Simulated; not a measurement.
Wires are cut from relaxed bulk C (Fd-3m, 5.61 Å³/atom, gap on the mesh 4.07 eV); atoms and period are relaxed, and energies count from that bulk. Caps count from half an H2 molecule.

Theory: DFT PBEsol, scalar-relativistic, plane waves, PAW.

Plane waves to 420 eV, a k mesh through Γ of 1×1×6 on the computed 32-atom cell and Gaussian smearing (0.05 eV); no spin polarisation.

Start ([111] wire, 14 host atoms a period with H caps):

```yaml
crystal:
  lattice:
    - [14.00000, 0.00000, 0.00000]
    - [0.00000, 13.60000, 0.00000]
    - [0.00000, 0.00000, 6.15538]
  atoms:
    - { symbol: C, position: [0.50000, 0.50000, 0.16667] }
    - { symbol: C, position: [0.60363, 0.50000, 0.08333] }
    - { symbol: C, position: [0.39637, 0.50000, 0.75000] }
    - { symbol: C, position: [0.39637, 0.50000, 0.50000] }
    - { symbol: C, position: [0.60363, 0.50000, 0.83333] }
    - { symbol: C, position: [0.50000, 0.50000, 0.41667] }
    - { symbol: C, position: [0.55182, 0.40761, 0.50000] }
    - { symbol: C, position: [0.44818, 0.59239, 0.83333] }
    - { symbol: C, position: [0.44818, 0.40761, 0.08333] }
    - { symbol: C, position: [0.55182, 0.59239, 0.75000] }
    - { symbol: C, position: [0.55182, 0.59239, 0.50000] }
    - { symbol: C, position: [0.44818, 0.40761, 0.83333] }
    - { symbol: C, position: [0.44818, 0.59239, 0.08333] }
    - { symbol: C, position: [0.55182, 0.40761, 0.75000] }
    - { symbol: H, position: [0.64033, 0.56544, 0.14236] }
    - { symbol: H, position: [0.64033, 0.43456, 0.14236] }
    - { symbol: H, position: [0.32296, 0.50000, 0.80903] }
    - { symbol: H, position: [0.35967, 0.56544, 0.44097] }
    - { symbol: H, position: [0.35967, 0.43456, 0.44097] }
    - { symbol: H, position: [0.67704, 0.50000, 0.77431] }
    - { symbol: H, position: [0.51511, 0.34217, 0.44097] }
    - { symbol: H, position: [0.62522, 0.40761, 0.44097] }
    - { symbol: H, position: [0.41148, 0.65783, 0.77431] }
    - { symbol: H, position: [0.48489, 0.34217, 0.14236] }
    - { symbol: H, position: [0.37478, 0.40761, 0.14236] }
    - { symbol: H, position: [0.58852, 0.65783, 0.80903] }
    - { symbol: H, position: [0.51511, 0.65783, 0.44097] }
    - { symbol: H, position: [0.62522, 0.59239, 0.44097] }
    - { symbol: H, position: [0.41148, 0.34217, 0.77431] }
    - { symbol: H, position: [0.48489, 0.65783, 0.14236] }
    - { symbol: H, position: [0.37478, 0.59239, 0.14236] }
    - { symbol: H, position: [0.58852, 0.34217, 0.80903] }
```

Q: Relax it.

A: The free energy falls by 9 meV/atom.

| Property | Result |
| --- | --- |
| excess energy (eV per host atom) | -0.356 |
| line energy (eV/Å) | -0.789 |
| period (Å) | 6.309 |
| gap on the mesh (eV) | 4.98 |
| highest filled level or Fermi level under vacuum (eV) | 5.84 |

Relaxed structure:
```
C H
1.0
    14.00000    0.00000    0.00000
     0.00000   13.60000    0.00000
     0.00000    0.00000    6.30902
C H
14 18
Cartesian
  7.0000 6.8000 1.0532
  8.4315 6.8000 0.4849
  5.5684 6.8000 4.7218
  5.5685 6.8000 3.1953
  8.4316 6.8000 5.2675
  7.0000 6.8000 2.6271
  7.7157 5.5603 3.1953
  6.2842 8.0398 5.2675
  6.2843 5.5603 0.4849
  7.7158 8.0398 4.7218
  7.7157 8.0397 3.1953
  6.2842 5.5602 5.2675
  6.2843 8.0397 0.4849
  7.7158 5.5602 4.7218
  8.9820 7.6877 0.8445
  8.9820 5.9123 0.8445
  4.5222 6.8000 5.0861
  5.0180 7.6877 2.8358
  5.0180 5.9123 2.8358
  9.4778 6.8000 4.9032
  7.2222 4.6397 2.8358
  8.7597 5.5274 2.8358
  5.7611 8.9458 4.9032
  6.7778 4.6397 0.8445
  5.2403 5.5274 0.8445
  8.2389 8.9458 5.0861
  7.2222 8.9603 2.8358
  8.7597 8.0726 2.8358
  5.7611 4.6542 4.9032
  6.7778 8.9603 0.8445
  5.2403 8.0726 0.8445
  8.2389 4.6542 5.0861
```

Each run keeps its start's symmetry and one magnetic start, so lower states can exist.

Time: 65 s on 4 threads of Arm Neoverse V2, with other jobs on the host, peak memory 2.1 GiB.